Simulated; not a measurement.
## Formation energy of Li2Pt

Method: PBE with spin–orbit coupling; two-component spinors; PAW, 420 eV, Γ-centred 10×10×12 mesh, 0.05 eV Gaussian smearing. The datasets are the program's generated set soft_2.

The chain of runs began from a cell as deposited in COD, expanded in volume.

Symmetry: P6/mmm, No. 191, hexagonal system. Conventional cell: a = 4.201 Å, b = 4.201 Å, c = 2.673 Å, α = 90.00°, β = 90.00°, γ = 120.00°. Around Li (site symmetry -6m2) lie 5 Li at 2.43 to 2.67 Å and 6 Pt at 2.77 Å. Around Pt (site symmetry 6/mmm) lie 2 Pt at 2.67 Å and 12 Li at 2.77 Å. (Neighbours are counted to 15 % beyond the shortest distance.)

The elements were computed in their standard states with the same datasets, cutoff and functional. Total energies depend on the potentials used, so only differences within one code and one set of settings carry meaning.

Energy of the relaxed cell (3 atoms, smearing extrapolated to zero): -12968.535 eV. Elements, in eV/atom: Li -204.686, Pt -12557.653.

Question: What is the formation energy?

Answer: [-12968.535 − (2 × -204.686 + 1 × -12557.653)] / 3 = -0.50 eV/atom, or -49 kJ per mole of atoms.

The value is for 0 K, without zero-point energy. A negative value shows stability against the elements alone, not against other compounds or structures.

Run time: the run behind this (3 atoms in its input, 2 SCF iterations) took 47 s of wall time on 4 threads of Arm Neoverse V2, with a peak memory of 0.94 GiB. Command: `dft run input.yaml --threads 4 --pin off --max-ram 7168MiB --backend cpu --events-out ev --progress --plain --runs-dir out`. The host was shared, and the program was a development build.
